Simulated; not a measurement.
Runs of the program on MnPd. It takes space group P4/mmm (No. 123, tetragonal). Conventional cell: a = 2.877 Å, b = 2.877 Å, c = 3.585 Å, α = 90.00°, β = 90.00°, γ = 90.00°. Around Pd (site symmetry 4/mmm) lie 8 Mn at 2.71 Å and 4 Pd at 2.88 Å. Mn (site symmetry 4/mmm) is surrounded by 8 Pd at 2.71 Å and 4 Mn at 2.88 Å.

```csv
task,level,spin,cell,k mesh,smearing,points for each segment of the path,gap on the mesh (eV),pressure (GPa),moment (μB),relaxed volume (Å³/atom)
single point,PBE,"collinear, ferromagnetic start",as given,9 × 9 × 8,gaussian 0.011 eV,-,none,(c),(b),-
relaxation of cell and atoms,PBE,"collinear, ferromagnetic start",relaxed,9 × 9 × 8,fermi-dirac 0.05 eV,-,-,0.0,(a),15.18
band structure,LDA,"collinear, ferromagnetic start",as given,9 × 9 × 8,fermi-dirac 0.05 eV,14,none,-10.3,4.34,-
relaxation of cell and atoms,LDA,"collinear, ferromagnetic start",relaxed,9 × 9 × 8,fermi-dirac 0.05 eV,-,-,0.0,4.30,13.86
band structure,PBE,"collinear, ferromagnetic start",as given,9 × 9 × 8,fermi-dirac 0.05 eV,14,none,3.1,4.38,-
band structure,PBE,"non-collinear, ferromagnetic start, SOC",as given,7 × 7 × 6,fermi-dirac 0.05 eV,14,none,3.1,4.38,-
```

Alike in all rows: potentials or basis built-in PAW; cutoff (eV) 420.

Question: Fill in the values left out.

Answer: (a) 4.46; (b) 4.36; (c) 3.0.

Caveats: the plane-wave basis is chosen anew once the cell has moved, so the energies of steps on either side of that aren't comparable (some runs); the PAW data sets come from PBE, with cores solved anew for the run's functional, which leaves a small shift of forces and pressure (some runs); the thresholds are loose for stress (some runs).

A k mesh can miss the band edges, and rows without SOC leave out spin-orbit coupling on Pd.

A gap of «none» marks a metal or a gap under the smearing width.

Wall-clock times with 2 atoms in the input: PBE single point, 3.2 s; LDA band structure, 4.5 s; PBE band structure, 4.8 s; PBE cell relaxation, 13 s; LDA cell relaxation, 14 s; PBE band structure with spin-orbit coupling, 16 s. They ran on 2 threads of Intel Xeon Platinum 8488C (Sapphire Rapids). Launch command: `dft run input.yaml --threads 2 --pin off --max-ram 5632MiB --backend cpu --events-out ev --progress --plain --runs-dir out`. The times give a sense of scale, and aren't a controlled comparison. The hosts were shared, so the times are rough. The program was a development build.
